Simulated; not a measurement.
Y2Al3Si2: competing structures

Level of theory: DFT PBE, scalar-relativistic, plane waves, PAW. Settings: cutoff 420 eV, Γ-centred meshes spaced at most about 0.3 Å⁻¹, and about 0.25 Å⁻¹ or finer for metals (2π included), Gaussian smearing. No spin polarisation.

Formation energies are uncorrected and refer to the elements' standard structures at the same level.

These are static total energies at zero pressure. Larger cells and other orderings weren't all tried, so the list isn't exhaustive.

Invented guesses and database cells were relaxed alike, and ends that match in structure were merged. ΔE counts from the first row. Coordination counts Al or Y atoms around Si (for each partner element, those within 1.25 times its shortest distance or 1.15 times the sum of covalent radii, where it is the nearest in units of that sum or under 1.3; a plus sign parts groups by distance over the sum of covalent radii; a slash parts the counts of unlike sites). The ends were matched against large subsets of the Crystallography Open Database and the Materials Project, so a missing match doesn't prove that a structure is unreported.

```
#                                           reached from  type and space group  atoms  Å³/atom  coordination  ΔE (meV/atom)  gap on mesh (eV)  in databases
1                                  a measured cell (COD)         C2/m (No. 12)      7     19.2          Si 8              0              0.00           COD
2                    a cell proposed by chemical analogy      P4/mmm (No. 123)      7     19.6        Si 4+5            138              0.00      no match
3  Y/vacancy ordered on a cell of Al3Ni5 and Al/Si on Ni         Amm2 (No. 38)      7     20.7          Si 7            163              0.00      no match
4                Y/Al/Si/vacancy ordered on a cell of Ga            P1 (No. 1)      7     20.5      Si 7/7+1            213              0.00      no match
5                Y/Al/vacancy ordered on a cell of CeAg3         Amm2 (No. 38)      7     20.9    Si 4+4/4+6            261              0.00      no match
```

The lowest: Space group C2/m (No. 12), monoclinic, a = 10.199 Å, b = 4.049 Å, c = 6.626 Å, β = 101.1°. Y is surrounded by 5 Si at 2.89–3.01 Å, 6 Al at 3.03–3.25 Å, 1 Al at 3.54 Å, 3 Y at 3.71–3.78 Å and 2 Y at 4.05 Å; around Al on a site of symmetry m lie 2 Si at 2.61 Å, 2 Al at 2.78 Å, 3 Al at 3.07–3.08 Å and 4 Y at 3.19–3.25 Å; Al on a site of symmetry 2/m is surrounded by 2 Si at 2.73 Å, 4 Y at 3.03 Å and 6 Al at 3.07–3.08 Å; Si has 1 Si at 2.38 Å, 3 Al at 2.61–2.73 Å and 5 Y at 2.89–3.01 Å. Its energy over the elements is −0.56 eV/atom. It is a structure that the Crystallography Open Database (COD) lists.

```yaml
crystal:
  lattice:
    - [5.09939, -2.02475, 0.00000]
    - [5.09939, 2.02475, 0.00000]
    - [-1.27139, 0.00000, 6.50269]
  atoms:
    - { symbol: Y, position: [0.61993, 0.61993, 0.32238] }
    - { symbol: Y, position: [0.38007, 0.38007, 0.67762] }
    - { symbol: Al, position: [0.30582, 0.30582, 0.13317] }
    - { symbol: Al, position: [0.69418, 0.69418, 0.86683] }
    - { symbol: Al, position: [0.00000, 0.00000, 0.00000] }
    - { symbol: Si, position: [0.09259, 0.09259, 0.64052] }
    - { symbol: Si, position: [0.90741, 0.90741, 0.35948] }
```

The second: Space group P4/mmm (No. 123), tetragonal, a = 3.981 Å, c = 8.648 Å. Around Y lie 4 Si at 2.93 Å, 8 Al at 3.22–3.34 Å, 1 Y at 3.58 Å and 4 Y at 3.98 Å; Al on a site of symmetry mmm has 4 Si at 2.64 Å, 4 Al at 2.81 Å and 4 Y at 3.22 Å; around Al on a site of symmetry 4/mmm lie 2 Si at 2.59 Å and 8 Y at 3.34 Å; around Si lie 5 Al at 2.59–2.64 Å and 4 Y at 2.93 Å. Counting Al or Y atoms around Si, the first has Si 8 and the second has Si 4+5. The first holds Si–Si pairs (shortest 2.38 Å); in the second the shortest Si–Si distance is 3.47 Å. Cells relaxed within their symmetry can be saddle points.

```
CELL_PARAMETERS angstrom
3.98067 0.00000 0.00000
0.00000 3.98067 0.00000
0.00000 0.00000 8.64818
ATOMIC_POSITIONS crystal
Y 0.00000 0.00000 0.79304
Y 0.00000 0.00000 0.20696
Al 0.00000 0.50000 0.50000
Al 0.50000 0.00000 0.50000
Al 0.50000 0.50000 0.00000
Si 0.50000 0.50000 0.70054
Si 0.50000 0.50000 0.29946
```

Some types were kept out of the candidates beforehand, so the set may lack a known form.
